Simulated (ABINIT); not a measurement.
# Ti2O (P-3m1) in ABINIT: a series of runs

The runs below take Ti2O through single point, with PBEsol.

Everything below comes from runs of ABINIT 10.8.3 (patched build). Logs are shortened: lines on timing, memory, paths and dates and some standing lists are left out, and cuts for length are marked. The log counts tension as positive stress, the text compression.

### Step 1. The undisturbed crystal

The structure is trigonal, space group P-3m1 (No. 164). Conventional cell: a = 2.919 Å, b = 2.919 Å, c = 4.713 Å, α = 90.00°, β = 90.00°, γ = 120.00°. Ti (site symmetry 3m) has 3 O at 2.14 Å as nearest neighbours. Around O (site symmetry -3m) lie 6 Ti at 2.14 Å.

### Step 2. Single point, PBEsol, 11.60 Å³/atom (uniaxial strain of 0 %)

The input, run.abi:

```
pp_dirpath "./"
pseudos "Ti.GGA_PBE-JTH.xml, O.GGA_PBE-JTH.xml"

acell 3*1.0 Angstrom
rprim
     2.9194000000     0.0000000000     0.0000000000
    -1.4597000000     2.5282745638     0.0000000000
     0.0000000000     0.0000000000     4.7130000000
ntypat 2
znucl 22 8
natom 3
typat 1 1 2
xred
     0.3333333333     0.6666666667     0.7212600000
     0.6666666667     0.3333333333     0.2787400000
     0.0000000000     0.0000000000     0.0000000000

ecut 625.861884 eV
pawecutdg 45.0
pawxcdev 0

kptopt 1
ngkpt 10 10 6
nshiftk 1
shiftk 0.0 0.0 0.0

ixc -116133

nband 19
occopt 3
tsmear 0.00183747

nstep 100
tolvrs 1.0e-9

iomode 3
prtwf 0
prtden 0
prteig 0
prtebands 0
enunit 2
```

Potentials or basis: JTH PAW PBE v2.0.

Launch:

```sh
$ abinit run.abi > log 2>&1
```

run.abo:

```text
.Version 10.8.3 of ABINIT
 Symmetries : space group P-3 m 1 (#164); Bravais hP (primitive hexag.)
================================================================================
 Values of the parameters that define the memory need of the present run
     intxc =       0    ionmov =       0      iscf =      17    lmnmax =      18
     lnmax =       6     mgfft =      40  mpssoang =       3    mqgrid =    3001
     natom =       3  nloc_mem =       2    nspden =       1   nspinor =       1
    nsppol =       1      nsym =      12    n1xccc =       1    ntypat =       2
    occopt =       3   xclevel =       2
       mpw =        1260          nfft =       23040          nkpt =          72
 PAW method is used; the additional fine FFT grid is defined by:
   mgfftf=        54    nfftf =     69984
================================================================================
================================================================================

--------------------------------------------------------------------------------
------------- Echo of variables that govern the present computation ------------
--------------------------------------------------------------------------------
 -outvars: echo values of preprocessed input variables --------
            acell      1.8897261259E+00  1.8897261259E+00  1.8897261259E+00 Bohr
              amu      4.78800000E+01  1.59994000E+01
             ecut      2.30000000E+01 Hartree
           enunit           2
                       outvar_i_n : Printing only first  50 k-points.
              ixc     -116133
                       outvar_i_n : Printing only first  50 k-points.
         kptrlatt       10    0    0      0   10    0      0    0    6
          kptrlen      5.34376754E+01
            natom           3
            nband          19
            ngfft          24      24      40
          ngfftdg          36      36      54
             nkpt          72
            nstep         100
             nsym          12
           ntypat           2
                       prtocc : prtvol=0, do not print more k-points.
           occopt           3
        pawecutdg      4.50000000E+01 Hartree
         pawxcdev           0
           prtden           0
        prtebands           0
           prteig           0
            prtwf           0
            rprim      2.9194000000E+00  0.0000000000E+00  0.0000000000E+00
                      -1.4597000000E+00  2.5282745638E+00  0.0000000000E+00
                       0.0000000000E+00  0.0000000000E+00  4.7130000000E+00
          spgroup         164
           tolvrs      1.00000000E-09
           tsmear      1.83747000E-03 Hartree
            typat      1  1  2
           useylm           1
                       outvars : Printing only first  50 k-points.
           xangst     -4.3237094227E-17  1.6855163759E+00  3.3992983800E+00
                       1.4597000000E+00  8.4275818793E-01  1.3137016200E+00
                       0.0000000000E+00  0.0000000000E+00  0.0000000000E+00
            xcart     -8.1706266570E-17  3.1851643311E+00  6.4237429584E+00
                       2.7584332260E+00  1.5925821656E+00  2.4825362730E+00
                       0.0000000000E+00  0.0000000000E+00  0.0000000000E+00
             xred      3.3333333333E-01  6.6666666667E-01  7.2126000000E-01
                       6.6666666667E-01  3.3333333333E-01  2.7874000000E-01
                       0.0000000000E+00  0.0000000000E+00  0.0000000000E+00
            znucl       22.00000    8.00000

================================================================================

 chkinp: Checking input parameters for consistency.

================================================================================
== DATASET  1 ==================================================================

--- !DatasetInfo
iteration_state: {dtset: 1, }
dimensions: {natom: 3, nkpt: 72, mband: 19, nsppol: 1, nspinor: 1, nspden: 1, mpw: 1260, }
cutoff_energies: {ecut:  23.0, pawecutdg:  45.0, }
electrons: {nelect:   3.00000000E+01, charge:   0.00000000E+00, occopt:   3.00000000E+00, tsmear:   1.83747000E-03, }
meta: {optdriver: 0, ionmov: 0, optcell: 0, iscf: 17, paral_kgb: 0, }
...

 Real(R)+Recip(G) space primitive vectors, cartesian coordinates (Bohr,Bohr^-1):
 R(1)=  5.5168665  0.0000000  0.0000000  G(1)=  0.1812623  0.1046518  0.0000000
 R(2)= -2.7584332  4.7777465  0.0000000  G(2)=  0.0000000  0.2093037  0.0000000
 R(3)=  0.0000000  0.0000000  8.9062792  G(3)=  0.0000000  0.0000000  0.1122803
 Unit cell volume ucvol=  2.3475339E+02 bohr^3
 Angles (23,13,12)=  9.00000000E+01  9.00000000E+01  1.20000000E+02 degrees
[... 78 lines left out ...]
- [  0.00000000E+00,  -1.11078535E-04,   0.00000000E+00, ]
- [  0.00000000E+00,   0.00000000E+00,  -2.79065349E-04, ]
pressure_GPa:   4.9155E+00
xred      :
- [  3.3333E-01,   6.6667E-01,   7.2126E-01, Ti]
- [  6.6667E-01,   3.3333E-01,   2.7874E-01, Ti]
- [  0.0000E+00,   0.0000E+00,   0.0000E+00,  O]
cartesian_forces: # hartree/bohr
- [  8.13458524E-30,   4.69650498E-30,   2.59818800E-02, ]
- [  8.13458524E-30,   4.69650498E-30,  -2.59818800E-02, ]
- [ -1.62691705E-29,  -9.39300995E-30,  -2.31296463E-18, ]
force_length_stats: {min:   2.31296463E-18, max:   2.59818800E-02, mean:   1.73212533E-02, }
...

 Integrated electronic density in atomic spheres:
 ------------------------------------------------
 Atom  Sphere_radius  Integrated_density
    1        2.30803         10.30802844
    2        2.30803         10.30802844
    3        1.41465          4.57626687

================================================================================

 ----iterations are completed or convergence reached----

 Mean square residual over all n,k,spin=   37.727E-07; max=  13.100E-04
 reduced coordinates (array xred) for    3 atoms
       0.333333333333      0.666666666667      0.721260000000
       0.666666666667      0.333333333333      0.278740000000
       0.000000000000      0.000000000000      0.000000000000
 rms dE/dt=  1.0908E-01; max dE/dt=  2.3140E-01; dE/dt below (all hartree)
    1      -0.000000000000      0.000000000000     -0.231401878053
    2      -0.000000000000      0.000000000000      0.231401878053
    3       0.000000000000      0.000000000000      0.000000000000

 cartesian coordinates (angstrom) at end:
    1     -0.00000000000000     1.68551637586667     3.39929838000000
    2      1.45970000000000     0.84275818793333     1.31370162000000
    3      0.00000000000000     0.00000000000000     0.00000000000000

 cartesian forces (hartree/bohr) at end:
    1      0.00000000000000     0.00000000000000     0.02598187997940
    2      0.00000000000000     0.00000000000000    -0.02598187997940
    3     -0.00000000000000    -0.00000000000000    -0.00000000000000
 frms,max,avg= 1.2247976E-02 2.5981880E-02   0.000E+00  0.000E+00  0.000E+00 h/b

 cartesian forces (eV/Angstrom) at end:
    1      0.00000000000000     0.00000000000000     1.33604198636879
    2      0.00000000000000     0.00000000000000    -1.33604198636879
    3     -0.00000000000000    -0.00000000000000    -0.00000000000000
 frms,max,avg= 6.2981623E-01 1.3360420E+00   0.000E+00  0.000E+00  0.000E+00 e/A
 length scales=  1.889726125908  1.889726125908  1.889726125908 bohr
              =  1.000000000000  1.000000000000  1.000000000000 angstroms
 Fermi (or HOMO) energy (hartree) =   0.35889   Average Vxc (hartree)=  -0.44778
 Eigenvalues (hartree) for nkpt=  72  k points:
 kpt#   1, nband= 19, wtk=  0.00167, kpt=  0.0000  0.0000  0.0000 (reduced coord)
  -1.73084   -1.72399   -0.88019   -0.85100   -0.85100   -0.84684   -0.84630   -0.84630
  -0.41156    0.07899    0.14785    0.14785    0.22293    0.34412    0.37273    0.37600
   0.37600    0.39430    0.39548
      occupation numbers for kpt#   1
   2.00000    2.00000    2.00000    2.00000    2.00000    2.00000    2.00000    2.00000
   2.00000    2.00000    2.00000    2.00000    2.00000    1.99935    0.00107    0.00018
   0.00018    0.00000    0.00000
 prteigrs : prtvol=0 or 1, do not print more k-points.

 Fermi (or HOMO) energy (eV) =   9.76590   Average Vxc (eV)= -12.18480
 Eigenvalues (   eV  ) for nkpt=  72  k points:
 kpt#   1, nband= 19, wtk=  0.00167, kpt=  0.0000  0.0000  0.0000 (reduced coord)
 -47.09845  -46.91228  -23.95108  -23.15699  -23.15699  -23.04360  -23.02896  -23.02896
 -11.19906    2.14929    4.02309    4.02309    6.06634    9.36404   10.14249   10.23152
  10.23154   10.72955   10.76162
 prteigrs : prtvol=0 or 1, do not print more k-points.

--- !EnergyTerms
iteration_state     : {dtset: 1, }
comment             : Components of total free energy in Hartree
kinetic             :  2.32331814689999E+01
hartree             :  2.34007531244171E+01
xc                  : -9.44915307617634E+00
Ewald energy        : -1.04675124254682E+02
psp_core            :  7.10315148909667E+00
local_psp           : -7.37895346349832E+01
PAW spherical_terms :  7.67020122347974E-01
internal            : -1.33409705760980E+02
'-kT*entropy'       : -2.63990827940618E-04
total_energy        : -1.33409969751808E+02
total_energy_eV     : -3.63027021598108E+03
...

--- !EnergyTermsDC
iteration_state     : {dtset: 1, }
comment             : '"Double-counting" decomposition of free energy'
band_energy         : -1.55456945631246E+01
Ewald energy        : -1.04675124254682E+02
psp_core            :  7.10315148909667E+00
xc_dc               : -2.16736195219176E+01
PAW spherical_terms :  1.38157972664098E+00
internal            : -1.33409707123986E+02
'-kT*entropy'       : -2.63990827940618E-04
total_energy_dc     : -1.33409971114814E+02
total_energy_dc_eV  : -3.63027025307038E+03
...

--- !EnergyTermsWithPAWCore
iteration_state     : {dtset: 1, }
comment             : 'Components of total free energy, including PAW core contributions'
Total energy        : -1.78087315122364E+03
Total energy DC     : -1.78087315258664E+03
Total energy (eV)   : -4.84600271730437E+04
Total energy DC (eV): -4.84600272101330E+04
...

 Cartesian components of stress tensor (hartree/bohr^3)
  sigma(1 1)= -1.11078536E-04  sigma(3 2)=  0.00000000E+00
  sigma(2 2)= -1.11078535E-04  sigma(3 1)=  0.00000000E+00
  sigma(3 3)= -2.79065349E-04  sigma(2 1)=  0.00000000E+00

-Cartesian components of stress tensor (GPa)         [Pressure=  4.9155E+00 GPa]
- sigma(1 1)= -3.26804335E+00  sigma(3 2)=  0.00000000E+00
- sigma(2 2)= -3.26804334E+00  sigma(3 1)=  0.00000000E+00
- sigma(3 3)= -8.21038603E+00  sigma(2 1)=  0.00000000E+00

== END DATASET(S) ==============================================================
================================================================================

 -outvars: echo values of variables after computation  --------
            acell      1.8897261259E+00  1.8897261259E+00  1.8897261259E+00 Bohr
           etotal     -1.3340997111E+02
            fcart      8.1345852354E-30  4.6965049754E-30  2.5981879979E-02
                       8.1345852354E-30  4.6965049754E-30 -2.5981879979E-02
                      -1.6269170471E-29 -9.3930099508E-30 -2.3129646346E-18
            rprim      2.9194000000E+00  0.0000000000E+00  0.0000000000E+00
                      -1.4597000000E+00  2.5282745638E+00  0.0000000000E+00
                       0.0000000000E+00  0.0000000000E+00  4.7130000000E+00
           strten     -1.1107853558E-04 -1.1107853539E-04 -2.7906534908E-04
                       0.0000000000E+00  0.0000000000E+00  0.0000000000E+00
           xangst     -4.3237094227E-17  1.6855163759E+00  3.3992983800E+00
                       1.4597000000E+00  8.4275818793E-01  1.3137016200E+00
                       0.0000000000E+00  0.0000000000E+00  0.0000000000E+00
             xred      3.3333333333E-01  6.6666666667E-01  7.2126000000E-01
                       6.6666666667E-01  3.3333333333E-01  2.7874000000E-01
                       0.0000000000E+00  0.0000000000E+00  0.0000000000E+00
 Calculation completed.
```

Wall time 43 s (1 thread of Intel Xeon 6975P-C (Granite Rapids), shared host); peak memory 0.15 GiB.

What came out:

* Free energy: -3630.2703 eV
* Pressure: 4.9 GPa
* Largest force: 1.336 eV/Å
* Band gap on the k mesh: none (metal or under the smearing width)
* Valence electrons inside the program's atomic spheres: Ti 10.31; O 4.58

Caveat: the PAW data sets were made with another functional, which shifts forces and pressure a little; semilocal functionals often make such compounds metallic where correlation or magnetic order opens a gap, which also shifts bond lengths.

### Step 3. Single point, PBEsol, 11.36 Å³/atom (uniaxial strain of -2 %)

Changes to run.abi since step 2:

```diff
@@ -7,3 +7,3 @@
     -1.4597000000     2.5282745638     0.0000000000
-     0.0000000000     0.0000000000     4.7130000000
+     0.0000000000     0.0000000000     4.6187400000
 ntypat 2
@@ -16,2 +16,5 @@
      0.0000000000     0.0000000000     0.0000000000
+chkprim 0
+chksymtnons 0
+tolsym 1.0e-6
```

Potentials or basis: JTH PAW PBE v2.0.

Launch:

```sh
$ abinit run.abi > log 2>&1
```

Wall time 45 s (1 thread of Intel Xeon 6975P-C (Granite Rapids), shared host); peak memory 0.15 GiB.

The run converged. Its results:

```yaml
Free_energy: -3630.2140 eV
Pressure: 9.8 GPa
Largest_force: 1.524 eV/Å
Band_gap_on_the_k_mesh: none (metal or under the smearing width)
Valence_electrons_inside_the_program's_atomic_spheres: Ti 10.35; O 4.60
```

Caveat: the PAW data sets were made with another functional, which shifts forces and pressure a little; semilocal functionals often make such compounds metallic where correlation or magnetic order opens a gap, which also shifts bond lengths.
